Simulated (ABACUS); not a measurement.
# Te2Pt (Moncheite) (P-3m1) in ABACUS: equation of state, part 2 of 2

ABACUS 3.10.1. The steps go on from the part before.

**3. Equation of state, PBE, 23.18 Å³/atom (volume scaled by 0.96)**

The input, INPUT:

```
INPUT_PARAMETERS
suffix              Te2Pt
calculation         scf
basis_type          pw
pseudo_dir          ./
symmetry            1
dft_functional      pbe
ecutwfc             84
pseudo_rcut         10
nspin               1
nbands              30
ks_solver           dav
smearing_method     fd
smearing_sigma      0.00367493
scf_thr             1e-08
scf_nmax            100
mixing_type         broyden
mixing_beta         0.7
cal_force           1
cal_stress          1
kpar                4
```

The input, STRU:

```
ATOMIC_SPECIES
Pt 195.0840 Pt.upf
Te 127.6000 Te.upf

LATTICE_CONSTANT
1.8897261246

LATTICE_VECTORS
3.9558041672 0.0000000000 0.0000000000
-1.9779020836 3.4258269012 0.0000000000
0.0000000000 0.0000000000 5.1307075994

ATOMIC_POSITIONS
Direct

Pt
0.0
1
0.0000000000 0.0000000000 0.0000000000 1 1 1

Te
0.0
2
0.6666666667 0.3333333333 0.7500000000 1 1 1
0.3333333333 0.6666666667 0.2500000000 1 1 1
```

The input, KPT:

```
K_POINTS
0
Gamma
8 8 5 0 0 0
```

Potentials or basis: PseudoDojo NC SR 0.4.1 PBE standard, plane waves.

Command:

```bash
$ OMP_NUM_THREADS=1 mpirun -np 4 abacus > log
```

It converged, with:

* Free energy: -9261.0423 eV
* Pressure: 15.1 GPa
* Largest force: 1.618 eV/Å
* Band gap on the k mesh: none (metal or under the smearing width)

Caveat: forces of over 1 eV/Å show positions far from the minimum, so gaps and moduli don't describe the material at rest.

**4. Equation of state, PBE, 23.66 Å³/atom (volume scaled by 0.98)**

INPUT is that of step 3.

STRU, as its differences from that of step 3:

```diff
@@ -8,5 +8,5 @@
 LATTICE_VECTORS
-3.9558041672 0.0000000000 0.0000000000
--1.9779020836 3.4258269012 0.0000000000
-0.0000000000 0.0000000000 5.1307075994
+3.9830864374 0.0000000000 0.0000000000
+-1.9915432187 3.4494540403 0.0000000000
+0.0000000000 0.0000000000 5.1660929080
```

KPT is that of step 3.

Command:

```bash
$ OMP_NUM_THREADS=1 mpirun -np 4 abacus > log
```

Results (log left out):

```
Free energy            : -9261.1647 eV
Pressure               : 12.0 GPa
Largest force          : 1.324 eV/Å
Band gap on the k mesh : none (metal or under the smearing width)
```

Caveat: forces of over 1 eV/Å show positions far from the minimum, so gaps and moduli don't describe the material at rest.

**5. Equation of state, PBE, 24.14 Å³/atom**

INPUT is that of step 4.

STRU, as its differences from that of step 4:

```diff
@@ -8,5 +8,5 @@
 LATTICE_VECTORS
-3.9830864374 0.0000000000 0.0000000000
--1.9915432187 3.4494540403 0.0000000000
-0.0000000000 0.0000000000 5.1660929080
+4.0100000000 0.0000000000 0.0000000000
+-2.0050000000 3.4727618692 0.0000000000
+0.0000000000 0.0000000000 5.2010000000
```

KPT is that of step 4.

Command:

```bash
$ OMP_NUM_THREADS=1 mpirun -np 4 abacus > log
```

It converged, with:

| Property | Result |
| --- | --- |
| Free energy | -9261.2597 eV |
| Pressure | 9.1 GPa |
| Largest force | 1.051 eV/Å |
| Band gap on the k mesh | none (metal or under the smearing width) |

Caveat: forces of over 1 eV/Å show positions far from the minimum, so gaps and moduli don't describe the material at rest.

**6. Equation of state, PBE, 24.63 Å³/atom (volume scaled by 1.02)**

INPUT is that of step 5.

STRU, as its differences from that of step 5:

```diff
@@ -8,5 +8,5 @@
 LATTICE_VECTORS
-4.0100000000 0.0000000000 0.0000000000
--2.0050000000 3.4727618692 0.0000000000
-0.0000000000 0.0000000000 5.2010000000
+4.0365570653 0.0000000000 0.0000000000
+-2.0182785327 3.4957609624 0.0000000000
+0.0000000000 0.0000000000 5.2354447124
```

KPT is that of step 5.

Potentials or basis: PseudoDojo NC SR 0.4.1 PBE standard, plane waves.

Command:

```bash
$ OMP_NUM_THREADS=1 mpirun -np 4 abacus > log
```

The run converged. Its results:

```
Free energy            : -9261.3303 eV
Pressure               : 6.5 GPa
Largest force          : 0.804 eV/Å
Band gap on the k mesh : none (metal or under the smearing width)
```

**7. Equation of state, PBE, 25.11 Å³/atom (volume scaled by 1.04)**

INPUT is that of step 6.

STRU, as its differences from that of step 6:

```diff
@@ -8,5 +8,5 @@
 LATTICE_VECTORS
-4.0365570653 0.0000000000 0.0000000000
--2.0182785327 3.4957609624 0.0000000000
-0.0000000000 0.0000000000 5.2354447124
+4.0627692093 0.0000000000 0.0000000000
+-2.0313846047 3.5184613450 0.0000000000
+0.0000000000 0.0000000000 5.2694420593
```

KPT is that of step 6.

Command:

```bash
$ OMP_NUM_THREADS=1 mpirun -np 4 abacus > log
```

The run converged. Its results:

```yaml
Free_energy: -9261.3789 eV
Pressure: 4.2 GPa
Largest_force: 0.579 eV/Å
Band_gap_on_the_k_mesh: none (metal or under the smearing width)
```

**8. Equation of state, PBE, 25.59 Å³/atom (volume scaled by 1.06)**

INPUT is that of step 7.

STRU, as its differences from that of step 7:

```diff
@@ -8,5 +8,5 @@
 LATTICE_VECTORS
-4.0627692093 0.0000000000 0.0000000000
--2.0313846047 3.5184613450 0.0000000000
-0.0000000000 0.0000000000 5.2694420593
+4.0886474179 0.0000000000 0.0000000000
+-2.0443237090 3.5408725311 0.0000000000
+0.0000000000 0.0000000000 5.3030062894
```

KPT is that of step 7.

Potentials or basis: PseudoDojo NC SR 0.4.1 PBE standard, plane waves.

Command:

```bash
$ OMP_NUM_THREADS=1 mpirun -np 4 abacus > log
```

running log:

```text
ABACUS v3.10.1

               Atomic-orbital Based Ab-initio Computation at UStc

 ------------------------------------------------------------------------------------

 READING GENERAL INFORMATION
                           global_out_dir = OUT.Te2Pt/
                           global_in_card = INPUT
                               pseudo_dir = ./
[... 8 lines left out ...]

 READING ATOM TYPE 1
                               atom label = Pt
                      L=0, number of zeta = 1
                      L=1, number of zeta = 1
                      L=2, number of zeta = 1
             number of atom for this type = 1

 READING ATOM TYPE 2
                               atom label = Te
                      L=0, number of zeta = 1
                      L=1, number of zeta = 1
[... 370 lines left out ...]
       2       -40.1746     0.00625000
       3       -40.1746     0.00625000
       4       -40.0564     0.00625000
       5       -24.3170     0.00625000
       6       -24.3170     0.00625000
[... 182 lines left out ...]
      29        17.9758    9.39815e-43
      30        19.9829    3.46467e-60

[... levels at 4 further k points ...]

------------------------------------------------------------------------------------------
 TOTAL-FORCE (eV/Angstrom)
------------------------------------------------------------------------------------------
                       Pt1         0.0000000000         0.0000000000         0.0000000000
                       Te1         0.0000000000         0.0000000000        -0.3746041142
                       Te2         0.0000000000         0.0000000000         0.3746041142
------------------------------------------------------------------------------------------

----------------------------------------------------------------
 TOTAL-STRESS (KBAR)
----------------------------------------------------------------
        20.5051859140         0.0000000003         0.0000000000
         0.0000000003        20.5051859130         0.0000000000
         0.0000000000         0.0000000000        24.2532873124
----------------------------------------------------------------
 TOTAL-PRESSURE: 21.754553 KBAR

 --------------------------------------------
 !FINAL_ETOT_IS -9261.4078860480731237 eV
 --------------------------------------------
```

What came out:

```yaml
Free_energy: -9261.4079 eV
Pressure: 2.2 GPa
Largest_force: 0.375 eV/Å
Band_gap_on_the_k_mesh: none (metal or under the smearing width)
```

**9. Equation of state, PBE**

Potentials or basis: PseudoDojo NC SR 0.4.1 PBE standard, plane waves.

No new run: the results of the series are fitted here.

Results:

```yaml
Equilibrium_volume: "26.17 Å³/atom (rough: see the caveat)"
Bulk_modulus_at_fixed_shape_and_positions: 92 GPa (rough)
```

Energy against volume, from the lowest point:
| volume (Å³/atom) | energy (meV/atom) |
| --- | --- |
| 22.694 | 172.86 |
| 23.177 | 121.87 |
| 23.660 | 81.07 |
| 24.143 | 49.39 |
| 24.626 | 25.87 |
| 25.108 | 9.66 |
| 25.591 | 0.00 |

Caveat: the minimum lies near or beyond the end of the volumes run; the cell was scaled at fixed shape and fractional positions, which overstates the stiffness of a crystal with free parameters, most of all of layers and chains.
